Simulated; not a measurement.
Molecular dynamics on a 2×2×2 supercell (16 atoms) of RbCl (Pm-3m), relaxed with r2SCAN. Forces come from PBEsol in a PAW code: Langevin thermostat and barostat (NPT), 1700 K, steps of 1.5 fs. Spin polarisation is off, nuclei are classical, and the run is far too short for thermal averages.

```yaml
crystal:
  lattice:
    - [7.8649141106, 0.0, 0.0]
    - [0.0, 7.8649141106, 0.0]
    - [0.0, 0.0, 7.8649141106]
  atoms:
    - { symbol: Rb, position: [0.0, 0.0, 0.0] }
    - { symbol: Cl, position: [0.25, 0.25, 0.25] }
    - { symbol: Rb, position: [0.0, 0.0, 0.5] }
    - { symbol: Cl, position: [0.25, 0.25, 0.75] }
    - { symbol: Rb, position: [0.0, 0.5, 0.0] }
    - { symbol: Cl, position: [0.25, 0.75, 0.25] }
    - { symbol: Rb, position: [0.0, 0.5, 0.5] }
    - { symbol: Cl, position: [0.25, 0.75, 0.75] }
    - { symbol: Rb, position: [0.5, 0.0, 0.0] }
    - { symbol: Cl, position: [0.75, 0.25, 0.25] }
    - { symbol: Rb, position: [0.5, 0.0, 0.5] }
    - { symbol: Cl, position: [0.75, 0.25, 0.75] }
    - { symbol: Rb, position: [0.5, 0.5, 0.0] }
    - { symbol: Cl, position: [0.75, 0.75, 0.25] }
    - { symbol: Rb, position: [0.5, 0.5, 0.5] }
    - { symbol: Cl, position: [0.75, 0.75, 0.75] }
kpoints:
  mp_grid: { grid: [2, 2, 2] }
hamiltonian:
  xc: pbesol
scf:
  occupations: { method: fermi_dirac, width: 0.146 }
md:
  ensemble: npt_langevin
  temperature: 1700
  timestep: 1.5
  n_steps: 30
  initial_velocities: maxwell_boltzmann
  seed: 3896
```

Run as `dft run input.yaml --threads 4 --pin off --max-ram 3686MiB --backend cpu --events-out ev --progress --plain --runs-dir out`. Wall time 3.5 min on 4 threads of Arm Neoverse N1, with other jobs on the host; peak host memory 1.4 GiB.

```tsv
step	t (fs)	T (K)	free energy F from step 0 (meV/atom)	kinetic energy (meV/atom)	pressure (GPa)	volume (Å³/atom)	largest force (eV/Å)
0	0	1594	0.0	206.0	0.10	30.41	0.00
1	1.5	1420	0.2	183.5	0.02	30.41	0.04
2	3	1570	0.7	203.0	0.09	30.42	0.08
3	4.5	1375	1.5	177.7	0.00	30.44	0.13
4	6	1296	2.5	167.5	-0.03	30.46	0.16
5	7.5	1283	3.6	165.8	-0.02	30.47	0.20
6	9	1232	5.0	159.2	-0.02	30.48	0.24
7	10.5	1213	6.6	156.8	-0.01	30.49	0.27
8	12	1151	8.3	148.8	-0.01	30.50	0.31
9	13.5	1218	10.3	157.5	0.06	30.51	0.36
10	15	1259	12.6	162.7	0.10	30.53	0.40
11	16.5	1195	15.1	154.5	0.10	30.55	0.44
12	18	1159	17.7	149.8	0.12	30.58	0.49
13	19.5	1095	20.4	141.6	0.13	30.60	0.53
14	21	1121	23.3	144.9	0.18	30.61	0.57
15	22.5	1202	26.4	155.4	0.27	30.63	0.62
16	24	1104	29.7	142.7	0.27	30.65	0.67
17	25.5	1170	33.0	151.2	0.34	30.67	0.72
18	27	1106	36.6	142.9	0.35	30.70	0.77
19	28.5	1144	40.4	147.8	0.42	30.74	0.82
20	30	1123	44.3	145.2	0.45	30.77	0.88
21	31.5	1101	48.2	142.3	0.49	30.81	0.93
22	33	1217	52.3	157.3	0.59	30.85	0.99
23	34.5	1069	56.4	138.2	0.58	30.87	1.05
24	36	1136	60.5	146.9	0.67	30.88	1.10
25	37.5	1218	64.9	157.5	0.77	30.89	1.16
26	39	1199	69.5	155.0	0.83	30.91	1.22
27	40.5	1085	74.0	140.3	0.85	30.92	1.26
28	42	988	78.2	127.7	0.88	30.92	1.30
29	43.5	957	82.0	123.7	0.93	30.92	1.33
30	45	909	85.6	117.5	0.97	30.92	1.35
```

The temperature goes from 1594 K to 909 K in 45 fs. The thermostat hasn't had time to restore it. The atoms start on their lattice sites with kinetic energy alone, so much of it first passes into potential energy.

Positions (Å) and forces (eV/Å) at step 30:
```
cell (Å): 7.909 0.000 0.000; 0.000 7.909 0.000; 0.000 0.000 7.909
Rb  -0.044   0.089  -0.051     0.015  -0.037   0.133
Cl   1.782   2.254   1.710     0.783  -0.898   0.635
Rb  -0.141   0.213   4.163     0.331  -0.052  -0.177
Cl   1.928   2.387   5.966     0.151  -0.581  -0.362
Rb   0.161   3.868   0.012    -0.478   0.615  -0.209
Cl   2.003   5.668   1.913     0.058   0.547   0.029
Rb  -0.142   4.152   3.986     0.348   0.041  -0.176
Cl   2.370   6.000   5.658    -0.769   0.191   0.277
Rb   3.728  -0.240   0.019     0.044   0.359   0.105
Cl   6.297   1.944   2.041    -0.588   0.084  -0.004
Rb   4.058  -0.023   4.013     0.008   0.202  -0.287
Cl   5.942   2.295   5.861     0.131  -0.657   0.194
Rb   4.213   4.034   0.026    -0.424  -0.449   0.249
Cl   5.947   6.053   1.612     0.114   0.049   0.697
Rb   4.100   3.967   4.140    -0.357  -0.018  -0.547
Cl   5.766   5.845   6.102     0.633   0.603  -0.556
```
